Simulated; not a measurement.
# AgBr (Fm-3m): a series of runs

Aim: see how the results for AgBr move with the level of theory and the settings. Levels: BLYP, RPBE+D3(BJ). Tasks: relaxation of cell and atoms.

Program: an electronic-structure code. These are calculated values, not measurements. Logs are shortened: lines on timing, memory, paths and dates and some standing lists are left out, and cuts for length are marked.

**1. The structure**

It takes space group Fm-3m (No. 225, cubic). Conventional cell: a = 5.740 Å, b = 5.740 Å, c = 5.740 Å, α = 90.00°, β = 90.00°, γ = 90.00°. Around Ag (site symmetry m-3m) lie 6 Br at 2.87 Å. Br (site symmetry m-3m) has 6 Ag at 2.87 Å as nearest neighbours.

**2. Relaxation of cell and atoms, BLYP**

The input, input.yaml:

```yaml
crystal:
  lattice:
    - [0.0, 2.87015, 2.87015]
    - [2.87015, 0.0, 2.87015]
    - [2.87015, 2.87015, 0.0]
  atoms:
    - { symbol: Ag, position: [0.0, 0.0, 0.0] }
    - { symbol: Br, position: [0.5, 0.5, 0.5] }
kpoints:
  mp_grid: { grid: [8, 8, 8] }
scf:
  occupations: { method: fermi_dirac, width: 0.05 }
hamiltonian:
  xc: blyp
  pseudopotentials: { kind: all_electron, lapw: { basis_error: 0.001 } }
output:
  forces: true
  stress: true
relax:
  f_tol: 0.005
  max_steps: 60
  cell: {}
```

Potentials or basis: all-electron LAPW, scalar-relativistic.

Command:

```console
$ dft run input.yaml --threads 1 --pin off --max-ram 3072MiB --backend cpu --events-out ev --progress --plain --runs-dir out
```

The log of the run:

```text
Warning: RAYON_NUM_THREADS=1 ignored (pool sized by the plan → 1); use --threads N
The last accepted step is kept in <dir> (removed where the run ends without a failure and the disk answers)
LAPW: plane waves up to 7.798 Å⁻¹, error target 1.0e-3 eV per atom; small_component_spin mean_spin; Br in spheres of 1.317 Å, 25 of its electrons in bands, Dirac shells []; Ag in spheres of 1.467 Å, 19 of its electrons in bands, Dirac shells [] (how accurate: hamiltonian.pseudopotentials.lapw.basis_error, Limitations)
Engine: dft, aarch64-unknown-linux-gnu
Pseudopotentials: kind: all_electron
Pseudopotential: Ag, LAPW, valence charge 19, lapw/all_electron/scalar/gaussian/Ag, Koelling and Harmon's equation, gaussian nucleus
Pseudopotential: Br, LAPW, valence charge 25, lapw/all_electron/scalar/gaussian/Br, Koelling and Harmon's equation, gaussian nucleus
Functional definition: BLYP
  parameter beta = 0.0042
  parameter a = 0.04918
  parameter b = 0.132
  parameter c = 0.2533
  parameter d = 0.349
  exchange = b88_x(beta = beta)
  correlation = lyp_c(a = a, b = b, c = c, d = d)
Crystal: 2 atoms, lattice volume = 47.287 Å³
Basis set: ecut = 231.67505051821703 eV, 339 PW (Γ), exchange–correlation at level 2
Bands: 27, of which v1, the nominal top of the filled ones, is band 22 counted from 1 (21 counted from 0)
Symmetry: 48 space group operations
Space group: Fm-3m (ITA 225), of the structure as read, at distance tolerance 3.6e-5 Å
k-points: 29 of 512
Non-local potential: Ag, projectors of the file, none
Non-local potential: Br, projectors of the file, none
Initial density: superposition of atomic densities (chi_scale 0.1, normalization cell, long waves kept (reshape's long-wave potential 0.00 eV rms))
Initial wavefunctions: plane waves of lowest kinetic energy (no species holds an atomic orbital)
Functional: x = b88, c = lyp
iter 1 solved again at ethr=6.94e-4 eV; its pass at ethr=1.00e-1 eV (dr2=3.05e-1 eV) is discarded
SCF iter   1: F=—  HF=-215609.076446 eV  |F-HF|=—  |Δ(HF+E_count)|=         —  Δρ=1.73e-2  dr2=3.06e-1  ethr=6.94e-4  ⟨swp⟩=2.3  Hψ=5016  notcnv=0
preconditioner: auto → none  [insulator: Δε(μ)=0.741 eV  Ē_g=11.514 eV  σ=0.050 eV  W_gap=1.00  n_scr=14 (ndim 8)  ℏωp=22.9 eV  f_vac=0.079  D(μ)=0.00/eV (n_scr^D=0)  ε∞_Penn≈5.0]
iter 2 solved again at ethr=6.73e-6 eV; its pass at ethr=6.94e-4 eV (dr2=2.96e-3 eV) is discarded
SCF iter   2: F=—  HF=-215608.961154 eV  |F-HF|=—  |Δ(HF+E_count)|=   1.15e-1  Δρ=2.98e-3  dr2=2.96e-3  ethr=6.73e-6  ⟨swp⟩=2.0  Hψ=4014  notcnv=0
SCF iter   3: F=—  HF=-215608.945039 eV  |F-HF|=—  |Δ(HF+E_count)|=   1.61e-2  Δρ=2.46e-3  dr2=4.68e-3  ethr=6.73e-6  ⟨swp⟩=3.0  Hψ=2583  notcnv=0
SCF iter   4: F=—  HF=-215608.944415 eV  |F-HF|=—  |Δ(HF+E_count)|=   6.24e-4  Δρ=1.04e-3  dr2=7.71e-4  ethr=6.73e-6  ⟨swp⟩=2.0  Hψ=2266  notcnv=0
SCF iter   5: F=—  HF=-215608.944520 eV  |F-HF|=—  |Δ(HF+E_count)|=   1.05e-4  Δρ=2.06e-4  dr2=1.89e-5  ethr=1.75e-6  ⟨swp⟩=2.0  Hψ=2264  notcnv=0
SCF iter   6: F=—  HF=-215608.944530 eV  |F-HF|=—  |Δ(HF+E_count)|=   1.03e-5  Δρ=4.08e-5  dr2=5.91e-7  ethr=4.30e-8  ⟨swp⟩=2.8  Hψ=2290  notcnv=0
SCF iter   7: F=-215608.944531 eV  HF=-215608.944531 eV  |F-HF|=8.12e-9  |Δ(HF+E_count)|=   8.75e-7  Δρ=3.50e-6  dr2=3.11e-9  ethr=1.34e-9  ⟨swp⟩=3.0  Hψ=2427  notcnv=0
SCF 1 converged in 7 iterations: F = -215608.944531 eV  dr2 = 3.11e-9
relax step   1: F+E_penalty+E_count = -215608.94453136 eV  Δ(F+E_penalty+E_count) = +0.000e0 eV  max|allowed force component| = 8.415e-30 eV/Å  Δτ_max = 0.0000 Å  P = +6.115 GPa  Ω = 47.287 Å³  (7 SCF iters, accepted)
Crystal: 2 atoms, lattice volume = 54.546 Å³
Basis set: ecut = 210.6373191475448 eV, 339 PW (Γ), exchange–correlation at level 2
Initial density: handed on by an earlier stage of this run
Initial wavefunctions: those handed on with the density
iter 1 solved again at ethr=1.12e-5 eV; its pass at ethr=1.00e-1 eV (dr2=4.95e-3 eV) is discarded
SCF iter   1: F=—  HF=-215609.061199 eV  |F-HF|=—  |Δ(HF+E_count)|=         —  Δρ=1.97e-3  dr2=4.98e-3  ethr=1.12e-5  ⟨swp⟩=4.1  Hψ=4005  notcnv=0
preconditioner: auto → none  [insulator: Δε(μ)=0.771 eV  Ē_g=10.945 eV  σ=0.050 eV  W_gap=1.00  n_scr=14 (ndim 8)  ℏωp=21.3 eV  f_vac=0.177  D(μ)=0.00/eV (n_scr^D=0)  ε∞_Penn≈4.8]
iter 2 solved again at ethr=3.77e-7 eV; its pass at ethr=1.12e-5 eV (dr2=1.66e-4 eV) is discarded
SCF iter   2: F=—  HF=-215609.059521 eV  |F-HF|=—  |Δ(HF+E_count)|=   1.68e-3  Δρ=4.45e-4  dr2=1.66e-4  ethr=3.77e-7  ⟨swp⟩=2.0  Hψ=3859  notcnv=0
SCF iter   3: F=—  HF=-215609.059336 eV  |F-HF|=—  |Δ(HF+E_count)|=   1.85e-4  Δρ=3.28e-4  dr2=1.25e-4  ethr=3.77e-7  ⟨swp⟩=2.1  Hψ=2267  notcnv=0
SCF iter   4: F=—  HF=-215609.059329 eV  |F-HF|=—  |Δ(HF+E_count)|=   6.82e-6  Δρ=1.46e-4  dr2=2.55e-5  ethr=2.84e-7  ⟨swp⟩=2.0  Hψ=2263  notcnv=0
SCF iter   5: F=—  HF=-215609.059326 eV  |F-HF|=—  |Δ(HF+E_count)|=   3.20e-6  Δρ=3.64e-5  dr2=1.48e-6  ethr=5.79e-8  ⟨swp⟩=2.0  Hψ=2263  notcnv=0
SCF iter   6: F=-215609.059326 eV  HF=-215609.059326 eV  |F-HF|=4.73e-8  |Δ(HF+E_count)|=   3.92e-7  Δρ=6.25e-6  dr2=3.36e-8  ethr=3.36e-9  ⟨swp⟩=2.5  Hψ=2278  notcnv=0
SCF 2 converged in 6 iterations: F = -215609.059326 eV  dr2 = 3.36e-8
relax step   2: F+E_penalty+E_count = -215609.05932632 eV  Δ(F+E_penalty+E_count) = -1.148e-1 eV  max|allowed force component| = 2.219e-31 eV/Å  Δτ_max = 0.0000 Å  P = -0.174 GPa  Ω = 54.546 Å³  (6 SCF iters, accepted)
Crystal: 2 atoms, lattice volume = 54.315 Å³
Basis set: ecut = 211.2323091993509 eV, 339 PW (Γ), exchange–correlation at level 2
iter 1 solved again at ethr=1.17e-8 eV; its pass at ethr=1.00e-1 eV (dr2=5.14e-6 eV) is discarded
SCF iter   1: F=—  HF=-215609.059487 eV  |F-HF|=—  |Δ(HF+E_count)|=         —  Δρ=6.78e-5  dr2=5.89e-6  ethr=1.17e-8  ⟨swp⟩=5.0  Hψ=4046  notcnv=0
preconditioner: auto → none  [insulator: Δε(μ)=0.750 eV  Ē_g=10.976 eV  σ=0.050 eV  W_gap=1.00  n_scr=14 (ndim 8)  ℏωp=21.4 eV  f_vac=0.172  D(μ)=0.00/eV (n_scr^D=0)  ε∞_Penn≈4.8]
iter 2 solved again at ethr=2.65e-10 eV; its pass at ethr=1.17e-8 eV (dr2=1.16e-7 eV) is discarded
SCF iter   2: F=—  HF=-215609.059484 eV  |F-HF|=—  |Δ(HF+E_count)|=   2.61e-6  Δρ=1.19e-5  dr2=1.17e-7  ethr=2.65e-10  ⟨swp⟩=2.0  Hψ=3859  notcnv=0
SCF iter   3: F=—  HF=-215609.059484 eV  |F-HF|=—  |Δ(HF+E_count)|=   3.67e-7  Δρ=9.28e-6  dr2=1.01e-7  ethr=2.65e-10  ⟨swp⟩=3.0  Hψ=2367  notcnv=0
SCF iter   4: F=-215609.059484 eV  HF=-215609.059484 eV  |F-HF|=9.60e-9  |Δ(HF+E_count)|=   3.54e-8  Δρ=3.12e-6  dr2=1.17e-8  ethr=2.30e-10  ⟨swp⟩=2.0  Hψ=2263  notcnv=0
SCF 3 converged in 4 iterations: F = -215609.059484 eV  dr2 = 1.17e-8
relax step   3: F+E_penalty+E_count = -215609.05948388 eV  Δ(F+E_penalty+E_count) = -1.576e-4 eV  max|allowed force component| = 7.954e-30 eV/Å  Δτ_max = 0.0000 Å  P = -0.045 GPa  Ω = 54.315 Å³  (4 SCF iters, accepted)
iter 1 solved again at ethr=2.62e-11 eV; its pass at ethr=1.00e-1 eV (dr2=1.15e-8 eV) is discarded
SCF iter   1: F=—  HF=-215609.059483 eV  |F-HF|=—  |Δ(HF+E_count)|=         —  Δρ=3.11e-6  dr2=1.16e-8  ethr=2.62e-11  ⟨swp⟩=4.0  Hψ=4064  notcnv=0
preconditioner: auto → none  [insulator: Δε(μ)=0.751 eV  Ē_g=10.975 eV  σ=0.050 eV  W_gap=1.00  n_scr=14 (ndim 8)  ℏωp=21.4 eV  f_vac=0.172  D(μ)=0.00/eV (n_scr^D=0)  ε∞_Penn≈4.8]
SCF iter   2: F=-215609.059483 eV  HF=-215609.059483 eV  |F-HF|=5.82e-11  |Δ(HF+E_count)|=   3.43e-8  Δρ=1.43e-6  dr2=2.16e-9  ethr=2.62e-11  ⟨swp⟩=3.0  Hψ=2472  notcnv=0
SCF 4 converged in 2 iterations: F = -215609.059483 eV  dr2 = 2.16e-9
relax step   4: F+E_penalty+E_count = -215609.05948300 eV  Δ(F+E_penalty+E_count) = +8.761e-7 eV  max|allowed force component| = 8.152e-30 eV/Å  Δτ_max = 0.0000 Å  P = -0.045 GPa  Ω = 54.315 Å³  stress off target by 4.48e-2 GPa  SCF on the basis re-selected at this cell (its energy is not comparable with the rows above)  (2 SCF iters)
basis re-selected at this cell: Δ(F+E_penalty+E_count) = +8.761e-7 eV, ΔP = +0.000 GPa vs the last step (what re-selecting the basis moved, after the strain that the cell walked since its last selection, with what the two solves' SCF thresholds leave and, on support functions, any second-order correction that the steps lacked; it is no measure of the basis error at this ecutwfc). This SCF's stress stands 4.48e-2 GPa from its target on what of the cell is left free (relax.cell.stress_tol is 5.00e-2 GPa) and its largest allowed force component is 8.15e-30 eV/Å (relax.f_tol is 5.00e-3 eV/Å): within both
SCF converged after 2 iterations
Free energy (F): -215609.059483 eV
Harris-Foulkes:  -215609.059483 eV  (|F-HF|=5.82e-11)
Internal energy: -215609.059474 eV  (E = F + TS)
E sigma→0 (E₀):  -215609.059478 eV
Entropy (-TS):   -0.000009 eV (-0.005 meV/atom)
Fermi energy:    8.436370 eV
--- Per-component energies (eV) ---
  E_band       = -2272.918633
  E_kinetic    = 223995.057315
  E_xc         = -6605.107295
  E_electrostatic = -432999.009494  (all electrons and nuclei)
  E_smearing   = -0.000009  (= −TS)
  E_closure    = 0.000000  (closes the sum)
  E_atoms      = -215604.876411  (free atoms, spherical and without spin; not in F)
  Σ components = -215609.059483   (vs F -215609.059483, Δ=0.00e0)
  Basis errors (estimates in eV, not in F): energy 4.5e-4 per atom: plane waves 4.4e-4 (2.4e-4 summed), levels above the bands 1.9e-79, relativity 1.5e-7, radial functions 1.0e-5, core shells 8.2e-8; eigenvalues (radial functions only) 3.4e-6; not estimated: angular momenta, meshes, grids; target (lapw.basis_error) 1.0e-3; muffin-tin radii Br 1.379 Å, Ag 1.537 Å
--- Forces (eV/Å), atoms counted from 1 ---
  atom   1  Ag    -0.00000000    -0.00000000     0.00000000
  atom   2  Br     0.00000000    -0.00000000    -0.00000000
  max |Σ_I F_I| component: 9.99e-30 eV/Å
--- Stress (GPa, compression-positive) ---
       -0.044811       0.000000      -0.000000
        0.000000      -0.044811       0.000000
       -0.000000       0.000000      -0.044811
  P = ⅓ Tr σ = -0.0448 GPa (-0.448 kbar)
--- Relaxed structure (3 steps of the walk, 3 accepted, 1 SCFs on fresh bases) ---
  F+E_penalty+E_count = -215609.05948300 eV   max|allowed force component| = 8.152e-30 eV/Å   (the final SCF, on the basis selected at the relaxed cell)
  cell:  # Å, volume = 54.3153 Å³
    - [-3.4239350592137328e-34, 3.005827505639728, 3.005827505639728]
    - [3.005827505639728, 7.08575173324543e-34, 3.005827505639728]
    - [3.005827505639728, 3.005827505639728, -5.955698038058729e-34]
  atoms:
    - { symbol: Ag, position: [-2.50514379354587e-33, 3.041960320734271e-33, 2.3262049511497362e-33] }
    - { symbol: Br, position: [0.49999999999999994, 0.49999999999999994, 0.49999999999999994] }
```

Wall time 22 s (1 thread of Arm Neoverse V1, shared host); peak memory 0.31 GiB.

What came out:

- Free energy: -215609.0595 eV
- Relaxed volume: 27.16 Å³/atom
- Relaxed cell: a = 4.251 Å, b = 4.251 Å, c = 4.251 Å, α = 60.00°, β = 60.00°, γ = 60.00°
- Space group after relaxing (to 0.05 Å): Fm-3m (No. 225)
- Energy gained by relaxing: 57.5 meV/atom
- Ionic steps: 4
- Pressure after relaxing: 0.0 GPa
- Band gap on the k mesh: 0.75 eV

The path:
| step | energy change (eV) | largest force (eV/Å) | volume (Å³) |
| --- | --- | --- | --- |
| 1 | 0.0000 | 0.0000 | 47.29 |
| 2 | -0.1148 | 0.0000 | 54.55 |
| 3 | -0.1150 | 0.0000 | 54.32 |
| 4 | -0.1150 | 0.0000 | 54.32 |

Final structure:
```
CELL_PARAMETERS angstrom
0.00000 3.00583 3.00583
3.00583 0.00000 3.00583
3.00583 3.00583 0.00000
ATOMIC_POSITIONS crystal
Ag 0.00000 0.00000 0.00000
Br 0.50000 0.50000 0.50000
```

Caveat: the volume moved by +15 % from the deposited cell, more than functionals usually miss. As with any semilocal functional, this BLYP gap is likely too small.

**3. Relaxation of cell and atoms, RPBE+D3(BJ)**

input.yaml, as its differences from that of step 2:

```diff
@@ -13,3 +13,4 @@
 hamiltonian:
-  xc: blyp
+  xc: rpbe
+  dispersion: d3bj
   pseudopotentials: { kind: all_electron, lapw: { basis_error: 0.001 } }
```

Potentials or basis: all-electron LAPW, scalar-relativistic.

Command:

```console
$ dft run input.yaml --threads 1 --pin off --max-ram 3072MiB --backend cpu --events-out ev --progress --plain --runs-dir out
```

Run time: 28 s. Hardware: 1 thread of Arm Neoverse V1, shared host; peak memory 0.31 GiB.

The run converged. Its results:

```
Free energy                            : -215599.4204 eV
Relaxed volume                         : 19.91 Å³/atom
Relaxed cell                           : a = 3.833 Å, b = 3.833 Å, c = 3.833 Å, α = 60.00°, β = 60.00°, γ = 60.00°
Space group after relaxing (to 0.05 Å) : Fm-3m (No. 225)
Energy gained by relaxing              : 123.1 meV/atom
Ionic steps                            : 5
Pressure after relaxing                : 0.0 GPa
Band gap on the k mesh                 : 0.87 eV
```

The path:
```
step  energy change (eV)  largest force (eV/Å)  volume (Å³)
   1              0.0000                0.0000        47.29
   2             -0.2413                0.0000        40.70
   3             -0.2451                0.0000        39.39
   4             -0.2461                0.0000        39.82
   5             -0.2461                0.0000        39.82
```

Final structure:
```xyz
2
Lattice="0.0000 2.7104 2.7104 2.7104 0.0000 2.7104 2.7104 2.7104 0.0000" Properties=species:S:1:pos:R:3 pbc="T T T"
Ag    0.0000    0.0000    0.0000
Br    2.7104    2.7104    2.7104
```

Caveat: the volume moved by over 15 %; the volume moved by -16 % from the deposited cell, more than functionals usually miss. A k mesh can miss the band edges.
